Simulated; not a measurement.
# HfSiSe: LAPW beside PAW

The same cell of HfSiSe is computed with LAPW, all electrons, PAW on the default files and all-electron PAW on datasets made for the crystal, to set the results side by side.

Method: DFT PBE, scalar-relativistic.

## (1) The system as given

The structure is tetragonal, space group P4/nmm (No. 129). The conventional cell has a = 3.630 Å, b = 3.630 Å, c = 8.320 Å, α = 90.00°, β = 90.00°, γ = 90.00°. Around Hf (site symmetry 4mm) lie 5 Se at 2.77 to 2.96 Å and 4 Si at 2.82 Å. Si (site symmetry -4m2) is surrounded by 4 Si at 2.57 Å and 4 Hf at 2.82 Å. Se (site symmetry 4mm) has 5 Hf at 2.77 to 2.96 Å as nearest neighbours.

Coordinates:

```
Hf Si Se
1.0
     3.63000    0.00000    0.00000
     0.00000    3.63000    0.00000
     0.00000    0.00000    8.32000
Hf Si Se
2 2 2
Cartesian
  0.0000 1.8150 2.1549
  1.8150 0.0000 6.1651
  0.0000 0.0000 0.0000
  1.8150 1.8150 0.0000
  0.0000 1.8150 5.1168
  1.8150 0.0000 3.2032
```

The structure is an experimental refinement, used without relaxation.

Atoms are numbered in the order of the input: Hf1, Hf2, Si3, Si4, Se5, Se6.

## (2) LAPW, all electrons

File input.yaml:

```yaml
crystal:
  lattice:
    - [3.63, 0.0, 0.0]
    - [0.0, 3.63, 0.0]
    - [0.0, 0.0, 8.32]
  atoms:
    - { symbol: Hf, position: [0.0, 0.5, 0.259] }
    - { symbol: Hf, position: [0.5, 0.0, 0.741] }
    - { symbol: Si, position: [0.0, 0.0, 0.0] }
    - { symbol: Si, position: [0.5, 0.5, 0.0] }
    - { symbol: Se, position: [0.0, 0.5, 0.615] }
    - { symbol: Se, position: [0.5, 0.0, 0.385] }
kpoints:
  mp_grid: { grid: [7, 7, 3] }
  band_path:
    path:
      - [0.0, 0.0, 0.0]
      - [0.0, 0.5, 0.0]
      - [0.5, 0.5, 0.0]
      - [0.0, 0.0, 0.0]
      - [0.0, 0.0, 0.5]
      - [0.0, 0.5, 0.5]
      - [0.5, 0.5, 0.5]
      - [0.0, 0.0, 0.5]
      - [0.0, 0.5, 0.0]
    npoints: 8
scf:
  occupations: { method: fermi_dirac, width: 0.03 }
hamiltonian:
  xc: pbe
  pseudopotentials: { kind: all_electron, lapw: { basis_error: 0.0005 } }
output:
  forces: true
  stress: true
  eigenvalues: true
  populations: true
  dos: { projected: true, de: 0.2, e_range: [-14, 8] }
```

What it wrote:

```text
Hf: projections on atomic orbitals take those of the free atom 1s2 2s2 2p6 3s2 3p6 3d10 4s2 4p6 4d10 4f14 5s2 5p6 5d2 6s2, of charge +0.00 (hamiltonian.pseudopotentials.projection_atoms)
Si: projections on atomic orbitals take those of the free atom 1s2 2s2 2p6 3s2 3p2, of charge +0.00 (hamiltonian.pseudopotentials.projection_atoms)
Se: projections on atomic orbitals take those of the free atom 1s2 2s2 2p6 3s2 3p6 3d10 4s2 4p4, of charge +0.00 (hamiltonian.pseudopotentials.projection_atoms)
LAPW: plane waves up to 8.455 Å⁻¹, error target 5.0e-4 eV per atom; small_component_spin mean_spin; Si in spheres of 1.283 Å, 12 of its electrons in bands, Dirac shells []; Se in spheres of 1.305 Å, 24 of its electrons in bands, Dirac shells []; Hf in spheres of 1.467 Å, 42 of its electrons in bands, Dirac shells []
Engine: dft
Pseudopotentials: kind: all_electron
Pseudopotential: Hf, LAPW, valence charge 42, Koelling and Harmon's equation, gaussian nucleus
Pseudopotential: Si, LAPW, valence charge 12, Koelling and Harmon's equation, gaussian nucleus
Pseudopotential: Se, LAPW, valence charge 24, Koelling and Harmon's equation, gaussian nucleus
Functional definition: PBE
  parameter kappa = 0.804
  parameter beta = 0.06672455060314922
  exchange = pbe_x(kappa = kappa, mu = beta*pi^2/3)
  correlation = pbe_c(beta = beta)
Crystal: 6 atoms, lattice volume = 109.632 Å³
Basis set: ecut = 272.3766020100321 eV, 1099 PW (Γ), exchange–correlation at level 2
Bands: 94, of which v1, the nominal top of the filled ones, is band 78 counted from 1 (77 counted from 0)
Symmetry: 16 space group operations
Space group: P4/nmm (ITA 129), of the structure as read, at distance tolerance 4.8e-5 Å
k-points: 20 of 147
Non-local potential: Hf, projectors of the file, none
Non-local potential: Si, projectors of the file, none
Non-local potential: Se, projectors of the file, none
Initial density: superposition of atomic densities (chi_scale 0.1, normalization cell, long waves 40 % of neutral atoms (reshape's long-wave potential 1.40 eV rms, cloud 2.95 Å wide))
Initial wavefunctions: plane waves of lowest kinetic energy (no species holds an atomic orbital)
Functional: x = pbe(κ = 0.804, μ = 0.2195149727645171), c = pbe(β = 0.06672455060314922)
iter 1 solved again at ethr=2.89e-3 eV; its pass at ethr=1.00e-1 eV (dr2=4.51e0 eV) is discarded
SCF iter   1: F=—  HF=-968543.155287 eV  |F-HF|=—  |Δ(HF+E_count)|=         —  Δρ=3.25e-2  dr2=4.51e0  ethr=2.89e-3  ⟨swp⟩=2.0  Hψ=11562  notcnv=0
preconditioner: auto → Resta (q_TF=auto, 2.893 Å⁻¹)  ε∞=5.2  [insulator: Δε(μ)=0.110 eV  Ē_g=12.900 eV  σ=0.030 eV  W_gap=0.60  n_scr=54 (ndim 8)  ℏωp=26.5 eV  f_vac=0.000  D(μ)=0.26/eV (n_scr^D=0)  ε∞_Penn≈5.2]
iter 2 solved again at ethr=2.60e-4 eV; its pass at ethr=2.89e-3 eV (dr2=4.06e-1 eV) is discarded
SCF iter   2: F=—  HF=-968542.321793 eV  |F-HF|=—  |Δ(HF+E_count)|=   8.33e-1  Δρ=1.49e-2  dr2=4.06e-1  ethr=2.60e-4  ⟨swp⟩=2.0  Hψ=9767  notcnv=0
preconditioner: auto → Kerker (q_TF=auto, 2.893 Å⁻¹)  [metal: Δε(μ)=0.051 eV  Ē_g=13.600 eV  σ=0.030 eV  W_gap=0.39  n_scr=54 (ndim 8)  ℏωp=26.5 eV  f_vac=0.000  D(μ)=1.54/eV (n_scr^D=4)]
SCF iter   3: F=—  HF=-968542.300280 eV  |F-HF|=—  |Δ(HF+E_count)|=   2.15e-2  Δρ=1.11e-2  dr2=3.02e-1  ethr=2.60e-4  ⟨swp⟩=2.0  Hψ=5696  notcnv=0
SCF iter   4: F=—  HF=-968542.248958 eV  |F-HF|=—  |Δ(HF+E_count)|=         —  Δρ=5.24e-3  dr2=3.88e-2  ethr=1.94e-4  ⟨swp⟩=2.0  Hψ=5413  notcnv=0
the basis was enlarged: its passes take 1.5 MiB over the memory plan, 2 of 2 planned eigensolver slots
SCF iter   5: F=—  HF=-968542.242348 eV  |F-HF|=—  |Δ(HF+E_count)|=   6.61e-3  Δρ=2.05e-3  dr2=7.46e-3  ethr=2.48e-5  ⟨swp⟩=2.0  Hψ=5581  notcnv=0
SCF iter   6: F=—  HF=-968542.243098 eV  |F-HF|=—  |Δ(HF+E_count)|=   7.51e-4  Δρ=8.31e-4  dr2=1.50e-3  ethr=4.78e-6  ⟨swp⟩=2.0  Hψ=5508  notcnv=0
SCF iter   7: F=—  HF=-968542.243125 eV  |F-HF|=—  |Δ(HF+E_count)|=   2.67e-5  Δρ=3.16e-4  dr2=3.10e-4  ethr=9.63e-7  ⟨swp⟩=2.0  Hψ=5506  notcnv=0
SCF iter   8: F=—  HF=-968542.243142 eV  |F-HF|=—  |Δ(HF+E_count)|=   1.67e-5  Δρ=8.49e-5  dr2=1.84e-5  ethr=1.99e-7  ⟨swp⟩=2.6  Hψ=5533  notcnv=0
SCF iter   9: F=—  HF=-968542.243141 eV  |F-HF|=—  |Δ(HF+E_count)|=   1.21e-6  Δρ=5.04e-5  dr2=5.56e-6  ethr=1.18e-8  ⟨swp⟩=2.5  Hψ=5524  notcnv=0
SCF iter  10: F=—  HF=-968542.243140 eV  |F-HF|=—  |Δ(HF+E_count)|=   6.49e-7  Δρ=2.35e-5  dr2=9.06e-7  ethr=3.56e-9  ⟨swp⟩=2.0  Hψ=5506  notcnv=0
SCF iter  11: F=—  HF=-968542.243139 eV  |F-HF|=—  |Δ(HF+E_count)|=   4.89e-7  Δρ=7.91e-6  dr2=1.35e-7  ethr=5.81e-10  ⟨swp⟩=2.0  Hψ=5506  notcnv=0
iter 12 did not close the SCF: its close was put off for a basis of augmented plane waves that was refined there (scf_convergence_deferred on its scf_iter line)
SCF iter  12: F=-968542.243139 eV  HF=-968542.243140 eV  |F-HF|=8.50e-9  |Δ(HF+E_count)|=   5.47e-9  Δρ=4.06e-6  dr2=2.88e-8  ethr=8.64e-11  ⟨swp⟩=2.3  Hψ=5517  notcnv=0
SCF iter  13: F=—  HF=-968542.243197 eV  |F-HF|=—  |Δ(HF+E_count)|=         —  Δρ=7.18e-6  dr2=8.71e-8  ethr=2.20e-11 (applied; sched 1.84e-11)  ⟨swp⟩=2.4  Hψ=5519  notcnv=0
the basis was enlarged: its passes take 1.6 MiB over the memory plan, 2 of 2 planned eigensolver slots
SCF iter  14: F=—  HF=-968542.243193 eV  |F-HF|=—  |Δ(HF+E_count)|=   3.68e-6  Δρ=8.48e-6  dr2=1.10e-7  ethr=2.34e-11 (applied; sched 1.84e-11)  ⟨swp⟩=3.0  Hψ=5865  notcnv=0
SCF iter  15: F=-968542.243193 eV  HF=-968542.243193 eV  |F-HF|=3.19e-8  |Δ(HF+E_count)|=   3.32e-7  Δρ=1.58e-6  dr2=3.22e-9  ethr=2.26e-11 (applied; sched 1.84e-11)  ⟨swp⟩=3.0  Hψ=5628  notcnv=0
SCF 1 converged in 15 iterations: F = -968542.243193 eV  dr2 = 3.22e-9
NSCF: frozen V_eff on 65 k-points
SCF converged after 15 iterations
Free energy (F): -968542.243193 eV
Harris-Foulkes:  -968542.243193 eV  (|F-HF|=3.19e-8)
Internal energy: -968542.238426 eV  (E = F + TS)
E sigma→0 (E₀):  -968542.240809 eV
Entropy (-TS):   -0.004767 eV (-0.795 meV/atom)
Fermi energy:    16.519914 eV
--- Per-component energies (eV) ---
  E_band       = -12315.449430
  E_kinetic    = 1064172.606352
  E_xc         = -22763.108780
  E_electrostatic = -2009951.735998  (all electrons and nuclei)
  E_smearing   = -0.004767  (= −TS)
  E_closure    = 0.000000  (closes the sum)
  E_atoms      = -968503.899841  (free atoms, spherical and without spin; not in F)
  Σ components = -968542.243193   (vs F -968542.243193, Δ=0.00e0)
  Basis errors (estimates in eV, not in F): energy 1.3e-4 per atom: plane waves 1.1e-4 (5.7e-5 summed), levels above the bands 4.6e-115, relativity 3.8e-8, radial functions 2.1e-5, core shells 1.2e-8; eigenvalues (radial functions only) 8.8e-7; not estimated: angular momenta, meshes, grids; target (lapw.basis_error) 5.0e-4; muffin-tin radii Si 1.283 Å, Se 1.305 Å, Hf 1.467 Å
--- Forces (eV/Å), atoms counted from 1 ---
  atom   1  Hf     0.00000000     0.00000000    -0.37263901
  atom   2  Hf     0.00000000     0.00000000     0.37263901
  atom   3  Si     0.00000000     0.00000000     0.00000000
  atom   4  Si     0.00000000     0.00000000     0.00000000
  atom   5  Se     0.00000000     0.00000000     0.36817345
  atom   6  Se     0.00000000     0.00000000    -0.36817345
  max |Σ_I F_I| component: 0.00e0 eV/Å
--- Stress (GPa, compression-positive) ---
       -0.462598       0.000000       0.000000
        0.000000      -0.462598       0.000000
        0.000000       0.000000      -1.686908
  P = ⅓ Tr σ = -0.8707 GPa (-8.707 kbar)
--- Band table (eV; the first three rows and the last of 20) ---
  k-point 0: bands = ["-357.8784", "-357.8784", "-357.8784", "-357.8784", "-357.8661", "-357.8661", "-192.3024", "-192.3024", "-185.7495", "-185.7495", "-185.7467", "-185.7467", "-185.7406", "-185.7406", "-185.7313", "-185.7313", "-185.7313", "-185.7313", "-131.7724", "-131.7724", "-131.7724", "-131.7724", "-131.7649", "-131.7649", "-117.7011", "-117.6991", "-73.7659", "-73.7659", "-73.7567", "-73.7567", "-73.6963", "-73.6948", "-46.2623", "-46.2622", "-31.9993", "-31.9962", "-31.9922", "-31.9904", "-31.9872", "-31.9872", "-31.9844", "-31.9838", "-31.9838", "-31.9823", "-14.9327", "-14.9116", "-14.8986", "-14.8986", "-14.8965", "-14.8965", "0.9862", "2.7142", "3.7390", "3.7390", "3.7391", "3.7391", "3.7562", "3.7586", "3.7600", "3.7640", "3.7648", "3.7666", "3.7666", "3.7696", "3.7696", "3.7987", "4.8927", "10.6953", "10.8862", "12.6079", "12.6079", "13.1961", "13.8963", "13.8963", "14.3600", "14.7678", "14.7678", "15.3009", "16.2336", "17.1745", "17.9735", "17.9735", "18.2112", "18.4337", "18.7307", "20.4041", "21.0923", "21.0923", "21.2045", "21.5814", "21.6941", "23.2022", "24.1610", "24.3891"]
  k-point 1: bands = ["-357.8784", "-357.8784", "-357.8784", "-357.8784", "-357.8661", "-357.8661", "-192.3024", "-192.3024", "-185.7495", "-185.7495", "-185.7467", "-185.7467", "-185.7406", "-185.7406", "-185.7313", "-185.7313", "-185.7313", "-185.7313", "-131.7724", "-131.7724", "-131.7724", "-131.7724", "-131.7649", "-131.7649", "-117.7011", "-117.6991", "-73.7659", "-73.7659", "-73.7567", "-73.7567", "-73.6963", "-73.6948", "-46.2623", "-46.2622", "-31.9993", "-31.9962", "-31.9922", "-31.9904", "-31.9872", "-31.9872", "-31.9844", "-31.9838", "-31.9838", "-31.9823", "-14.9282", "-14.9162", "-14.8982", "-14.8982", "-14.8969", "-14.8969", "1.0179", "2.6356", "3.7390", "3.7390", "3.7391", "3.7391", "3.7567", "3.7580", "3.7594", "3.7642", "3.7646", "3.7673", "3.7673", "3.7688", "3.7688", "3.7915", "4.9677", "9.9841", "12.2188", "12.6396", "12.6396", "13.2599", "13.7910", "13.7910", "14.0544", "14.2027", "14.8324", "14.8324", "16.7646", "17.5017", "18.1242", "18.1242", "18.2639", "18.3751", "18.4817", "20.1569", "20.7153", "20.7153", "20.7361", "21.0857", "22.7514", "24.1052", "24.1052", "24.2830"]
  k-point 2: bands = ["-357.8784", "-357.8784", "-357.8784", "-357.8784", "-357.8661", "-357.8661", "-192.3024", "-192.3024", "-185.7495", "-185.7495", "-185.7467", "-185.7467", "-185.7406", "-185.7406", "-185.7313", "-185.7313", "-185.7313", "-185.7313", "-131.7724", "-131.7724", "-131.7724", "-131.7724", "-131.7649", "-131.7649", "-117.7010", "-117.6992", "-73.7655", "-73.7655", "-73.7572", "-73.7572", "-73.6962", "-73.6948", "-46.2617", "-46.2616", "-31.9992", "-31.9965", "-31.9919", "-31.9904", "-31.9871", "-31.9870", "-31.9843", "-31.9840", "-31.9839", "-31.9824", "-14.9298", "-14.9232", "-14.9202", "-14.9096", "-14.8959", "-14.8941", "1.1584", "2.7860", "3.7378", "3.7390", "3.7413", "3.7415", "3.7575", "3.7590", "3.7610", "3.7630", "3.7636", "3.7647", "3.7669", "3.7671", "3.7696", "3.8021", "5.0882", "10.3886", "10.8887", "11.7604", "12.6534", "12.6547", "13.3866", "13.9994", "14.4264", "14.5489", "15.0141", "15.3585", "16.8495", "17.4402", "17.4756", "18.1111", "18.4351", "19.0524", "19.5472", "19.8482", "20.7673", "21.0419", "21.0667", "21.8958", "22.5115", "22.7501", "23.5397", "23.7236"]
  k-point 19: bands = ["-357.8784", "-357.8784", "-357.8784", "-357.8784", "-357.8661", "-357.8661", "-192.3024", "-192.3024", "-185.7495", "-185.7495", "-185.7467", "-185.7467", "-185.7406", "-185.7406", "-185.7313", "-185.7313", "-185.7313", "-185.7313", "-131.7724", "-131.7724", "-131.7724", "-131.7724", "-131.7649", "-131.7649", "-117.7002", "-117.7001", "-73.7667", "-73.7663", "-73.7565", "-73.7560", "-73.6956", "-73.6955", "-46.2563", "-46.2563", "-31.9983", "-31.9981", "-31.9896", "-31.9895", "-31.9879", "-31.9877", "-31.9838", "-31.9837", "-31.9828", "-31.9827", "-15.0007", "-14.9997", "-14.9986", "-14.9976", "-14.8930", "-14.8924", "2.6670", "2.7759", "3.7431", "3.7432", "3.7436", "3.7437", "3.7583", "3.7584", "3.7614", "3.7617", "3.7641", "3.7646", "3.7717", "3.7718", "3.8079", "3.8192", "8.3708", "9.2726", "9.8128", "10.0462", "10.7043", "11.2036", "12.2542", "12.6321", "12.7081", "12.8594", "14.0319", "14.2813", "17.6887", "17.7740", "19.0764", "19.4499", "19.8178", "19.9193", "20.4670", "20.5908", "21.1413", "21.4377", "22.4388", "22.5644", "23.0621", "23.3700", "23.7919", "24.3440"]
--- Löwdin populations: 6 sites ---
  site symbol       q [e]
     0     Hf     71.6224
     1     Hf     71.6224
     2     Si     14.0972
     3     Si     14.0972
     4     Se     34.1477
     5     Se     34.1477
  spilling = 0.001106 (of n_electrons = 240.000000)
```

Run time: 2.5 min. Hardware: 2 threads, shared host.

Read from it: pressure -0.87 GPa; no gap; largest force 0.373 eV/Å.

Levels at the path's labelled points, in eV from the Fermi level:

```
point  band 75  band 76  band 77  band 78  band 79  band 80  band 81
    Γ    -2.16    -1.75    -1.75    -1.22    -0.29     0.65     1.45
    X    -2.26    -2.26    -0.73    -0.73     0.56     0.56     2.17
    M    -3.93    -3.93    -2.28    -2.28     2.88     2.88     3.10
    Γ    -2.16    -1.75    -1.75    -1.22    -0.29     0.65     1.45
    Z    -2.76    -2.37    -1.67    -1.67     0.59     1.11     1.51
    R    -1.92    -1.92    -0.49    -0.49     0.64     0.64     1.78
    A    -3.73    -3.73    -2.28    -2.28     0.65     0.65     3.30
    Z    -2.76    -2.37    -1.67    -1.67     0.59     1.11     1.51
    X    -2.26    -2.26    -0.73    -0.73     0.56     0.56     2.17
```

States per cell, counted by energy window (eV from the Fermi level, on a grid of 0.20 eV):

```
from  to  total  Hf 5d  Se 4p  Si 3p  Si 3s
 -10  -9   0.73   0.08   0.01   0.22   0.36
  -9  -8   0.61   0.08   0.02   0.19   0.28
  -8  -7   0.81   0.13   0.05   0.21   0.39
  -7  -6   3.21   0.50   1.72   0.41   0.27
  -6  -5   1.77   0.29   0.95   0.29   0.10
  -5  -4   3.15   0.60   1.52   0.63   0.16
  -4  -3   4.81   1.14   2.54   0.83   0.11
  -3  -2   3.87   1.23   1.05   1.37   0.07
  -2  -1   3.04   1.21   0.66   1.01   0.05
  -1   0   1.00   0.46   0.15   0.29   0.04
   0   1   1.49   0.97   0.16   0.18   0.04
   1   2   3.85   2.42   0.32   0.33   0.16
   2   3   5.95   3.56   0.45   0.55   0.40
   3   4   4.63   2.45   0.55   0.41   0.21
   4   5   5.14   2.14   0.72   0.77   0.22
```

(Part 1 of 2 ends here.)
